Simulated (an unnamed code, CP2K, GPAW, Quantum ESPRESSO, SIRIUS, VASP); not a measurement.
KTaO3: 6 runs at one level of theory

```
Ta K O
1.0
     3.98830    0.00000    0.00000
     0.00000    3.98830    0.00000
     0.00000    0.00000    3.98830
Ta K O
1 1 3
Direct
  0.00000 0.00000 0.00000
  0.50000 0.50000 0.50000
  0.00000 0.00000 0.50000
  0.00000 0.50000 0.00000
  0.50000 0.00000 0.00000
```

Alike in all runs: task equation of state; functional PBEsol; k mesh 7 × 7 × 7; occupations fermi-dirac, width 0.05 eV; no spin polarisation; no spin-orbit coupling.

```
                                                                   program and potentials  plane-wave cutoff (eV)                                  notes  equilibrium volume (Å³/atom)  bulk modulus (GPa)
                                               VASP, PBE PAW files K_sv, O, Ta_pv, 520 eV                     520                potentials made for PBE                         12.72               203.0
                           SIRIUS, PseudoDojo 0.4.1 PBEsol standard (scalar relativistic)                    1152                                      -                         12.58               202.9
                                        GPAW, PAW data sets generated for this functional                     800                                      -                         12.69               201.7
                                                        Quantum ESPRESSO, GBRV 1.5 PBEsol                     762                                      -                         12.69               203.7
                                          unnamed, all-electron LAPW, scalar-relativistic                       -                                      -                         12.66               201.4
CP2K, POTENTIAL_UZH Ta GTH-PBE-q13, K GTH-PBE-q9, O GTH-PBE-q6; TZVP-MOLOPT-PBE-GTH basis                       -  atomic basis; potentials made for PBE                         12.52               203.0
```

The equilibrium volume spans 12.52 (CP2K, POTENTIAL_UZH Ta GTH-PBE-q13, K GTH-PBE-q9, O GTH-PBE-q6; TZVP-MOLOPT-PBE-GTH basis) to 12.72 Å³/atom (VASP, PBE PAW files K_sv, O, Ta_pv, 520 eV), with all-electron results at 12.66. The bulk modulus spans 201.4 (unnamed code, all-electron LAPW, scalar-relativistic) to 203.7 GPa (Quantum ESPRESSO, GBRV 1.5 PBEsol), with all-electron results at 201.4. Rows in atomic bases carry the error of their basis and grid, which can be large.

Differences between rows come from potentials, basis sets and numerical settings, since the functional is the same but for its coding. Runs on potential files found faulty are left out.

The six runs agree closely on a stiff perovskite, and the stiffness follows from the structure. In the ideal cubic cell every atom sits on a site fixed by symmetry, so compression cannot be taken up by tilting the octahedra and must shorten the Ta–O bonds directly. These bonds are strong, combining ionic attraction with covalency between O 2p and empty Ta 5d states, while the large K ion mainly fills the cage.

The remaining scatter does not follow the usual rule that a smaller volume means a stiffer solid: VASP and CP2K lie at opposite ends in volume yet both give 203.0 GPa. These same two runs, both with potentials made for PBE, bracket the all-electron value of 12.66 Å³/atom, but the CP2K result also carries the error of its atomic basis and grid, so the effect of the potentials on the volume cannot be isolated here.

The agreement in bulk modulus should not be carried over to the incipient ferroelectricity of KTaO3, because its soft polar mode depends delicately on volume through the balance between short-range repulsion and long-range dipolar forces.

Time and hardware:

- VASP: 2 cores (one MPI rank each) of an AMD EPYC 7R43 (Zen 3), started by `mpirun -np 2 vasp_std > vasp.out`.
- SIRIUS: 1 thread of an Intel Xeon Platinum 8375C (Ice Lake).
- GPAW: 1 thread of an Arm Neoverse V2, started by `gpaw-setup -f PBEsol K O Ta; OMP_NUM_THREADS=1 python run.py`.
- Quantum ESPRESSO: 2 cores (one MPI rank each) of an Intel Xeon 6975P-C (Granite Rapids), started by `OMP_NUM_THREADS=1 mpirun -n 2 pw.x -nk 2 -in pw.in > pw.out`.
- unnamed code: 111 s of wall time on 4 threads of an Intel Xeon Platinum 8375C (Ice Lake).
- CP2K: 4 threads of an Intel Xeon Platinum 8488C (Sapphire Rapids).

Timed once on a shared host, so it is rough. Covers the whole scan over volumes. The unnamed code was a development build. Quantum ESPRESSO was version 7.5.
